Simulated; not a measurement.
Molecular dynamics on a 2×2×1 supercell (12 atoms) of GeI2 (P-3m1), relaxed with r2SCAN+rVV10. Forces come from r2SCAN in a plane-wave code: a Langevin thermostat at fixed volume, 1700 K, steps of 1.5 fs. Computed, non-magnetic; the trajectory is short and the cell small, so nothing here is a converged average.

```yaml
crystal:
  lattice:
    - [8.4488545525, 0.0, 0.0]
    - [-4.2244272762, 7.3169226753, 0.0]
    - [0.0, 0.0, 6.8833111203]
  atoms:
    - { symbol: Ge, position: [0.0, 0.0, 0.0] }
    - { symbol: I, position: [0.1666666667, 0.3333333333, 0.2537184242] }
    - { symbol: I, position: [0.3333333333, 0.1666666667, 0.7462815758] }
    - { symbol: Ge, position: [0.0, 0.5, 0.0] }
    - { symbol: I, position: [0.1666666667, 0.8333333333, 0.2537184242] }
    - { symbol: I, position: [0.3333333333, 0.6666666667, 0.7462815758] }
    - { symbol: Ge, position: [0.5, 0.0, 0.0] }
    - { symbol: I, position: [0.6666666667, 0.3333333333, 0.2537184242] }
    - { symbol: I, position: [0.8333333333, 0.1666666667, 0.7462815758] }
    - { symbol: Ge, position: [0.5, 0.5, 0.0] }
    - { symbol: I, position: [0.6666666667, 0.8333333333, 0.2537184242] }
    - { symbol: I, position: [0.8333333333, 0.6666666667, 0.7462815758] }
kpoints:
  mp_grid: { grid: [3, 3, 2] }
hamiltonian:
  xc: r2scan
scf:
  occupations: { method: fermi_dirac, width: 0.146 }
md:
  ensemble: nvt_langevin
  temperature: 1700
  timestep: 1.5
  n_steps: 40
  initial_velocities: maxwell_boltzmann
  seed: 2758
```

Run as `dft run input.yaml --threads 4 --pin off --max-ram 3686MiB --backend cpu --events-out ev --progress --plain --runs-dir out`. It ended after 7.7 min on 4 threads of Arm Neoverse N1, with other jobs on the host; peak host memory 2.7 GiB.

| step | t (fs) | T (K) | free energy F from step 0 (meV/atom) | kinetic energy (meV/atom) | largest force (eV/Å) |
| --- | --- | --- | --- | --- | --- |
| 0 | 0 | 1558 | 0.0 | 201.4 | 0.01 |
| 1 | 1.5 | 1530 | 0.1 | 197.8 | 0.05 |
| 2 | 3 | 1560 | 0.5 | 201.6 | 0.09 |
| 3 | 4.5 | 1624 | 1.1 | 209.9 | 0.12 |
| 4 | 6 | 1566 | 1.8 | 202.5 | 0.16 |
| 5 | 7.5 | 1488 | 2.8 | 192.3 | 0.21 |
| 6 | 9 | 1442 | 3.9 | 186.4 | 0.25 |
| 7 | 10.5 | 1310 | 5.2 | 169.4 | 0.30 |
| 8 | 12 | 1473 | 6.7 | 190.4 | 0.35 |
| 9 | 13.5 | 1544 | 8.5 | 199.6 | 0.41 |
| 10 | 15 | 1543 | 10.5 | 199.4 | 0.45 |

The temperature starts at 1558 K, is lowest at step 7 (1310 K, 10.5 fs) and ends at 1543 K. By the last step the atoms have moved 0.09 Å in the root mean square, the drift of the whole cell taken out, 0.12 Å at most. The job's limit cut the run after 10 of 40 steps.

Positions (Å) and forces (eV/Å) at step 10:
```
Ge  -0.003  -0.066   0.088    -0.191   0.025  -0.286
I    0.023   2.460   1.676    -0.064  -0.181   0.344
I    2.098   1.298   5.113    -0.011  -0.198   0.136
Ge  -2.122   3.729   0.107    -0.262  -0.282  -0.241
I   -2.105   6.089   1.753    -0.052   0.038   0.213
I    0.004   4.836   5.080    -0.080   0.172   0.108
Ge   4.255  -0.049  -0.077     0.122   0.242   0.019
I    4.197   2.502   1.792     0.058  -0.150  -0.253
I    6.282   1.181   5.165     0.157   0.019   0.101
Ge   2.059   3.639  -0.039     0.294   0.013   0.006
I    2.109   6.161   1.823    -0.023  -0.041  -0.247
I    4.228   4.767   5.141     0.051   0.343   0.102
```
